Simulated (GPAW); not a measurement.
Runs of GPAW 26.7.0 on NbRh. It takes space group P4/mmm (No. 123, tetragonal). Conventional cell: a = 2.842 Å, b = 2.842 Å, c = 3.809 Å, α = 90.00°, β = 90.00°, γ = 90.00°. Rh (site symmetry 4/mmm) has 8 Nb at 2.77 Å and 4 Rh at 2.84 Å as nearest neighbours. Nb (site symmetry 4/mmm) is surrounded by 8 Rh at 2.77 Å and 4 Nb at 2.84 Å. 

| task | level | potentials or basis | spin | cell | k mesh | smearing | optimizer | fmax | max steps | convergence | band path | gap on the mesh (eV) | pressure (GPa) | relaxed volume (Å³/atom) |
| --- | --- | --- | --- | --- | --- | --- | --- | --- | --- | --- | --- | --- | --- | --- |
| relaxation of cell and atoms | RPBE | the program's PAW data sets (release 1.2.1) made for this functional, pw | off | relaxed | 9 × 9 × 7 | fermi-dirac 0.05 eV | BFGS | 0.02 eV/Å | 40 | density=1e-05 forces=0.0001 | - | none | -0.1 | 16.15 |
| band structure | revPBE | the program's PAW data sets (release 1.2.1) made for this functional, pw | off | as given | 9 × 9 × 7 | fermi-dirac 0.05 eV | - | - | - | - | GXMGZRAZ,XR,MA | - | (a) | - |
| single point | PBE | GPAW PAW data sets (gpaw-data 1.2.1), pw | off | as given | 9 × 9 × 7 | gaussian 0.011 eV | - | - | - | - | - | none | (b) | - |
| band structure | RPBE | the program's PAW data sets (release 1.2.1) made for this functional, pw | off | as given | 9 × 9 × 7 | fermi-dirac 0.05 eV | - | - | - | - | GXMGZRAZ,XR,MA | - | 11.4 | - |
| relaxation of cell and atoms | revPBE | the program's PAW data sets (release 1.2.1) made for this functional, pw | off | relaxed | 9 × 9 × 7 | fermi-dirac 0.05 eV | FIRE | 0.02 eV/Å | 40 | density=1e-05 forces=0.0001 | - | none | 0.0 | 16.06 |
| band structure | PBEsol | PAW data sets generated in the run's folder for this functional, pw | SOC, no magnetisation | as given | 7 × 7 × 5 | fermi-dirac 0.05 eV | - | - | - | - | GXMGZRAZ,XR,MA | - | -0.3 | - |

Alike in all rows: cutoff (eV) 600.

Fill in the values left out.

(a) 10.2; (b) 7.3.

Caveats: the real-space grid changes only in steps as the cell moves (some runs); spin-orbit coupling was added after a scalar SCF, so levels and gaps hold it while energy, forces, pressure and moments don't (some runs); this program's spin-orbit splittings come out too wide for heavy elements (some runs).

A k mesh can miss the band edges, and rows without SOC leave out spin-orbit coupling on Nb, Rh.

A gap of «none» marks a metal or a gap under the smearing width.

Wall-clock times with 2 atoms in the input: PBE single point, 32 s; PBEsol band structure, 48 s; RPBE band structure, 52 s; revPBE band structure, 58 s; RPBE cell relaxation, 3.1 min; revPBE cell relaxation, 7.7 min. They ran on one thread of Arm Neoverse V2. Each time covers all that its run computed. The hosts were shared, so the times are rough.
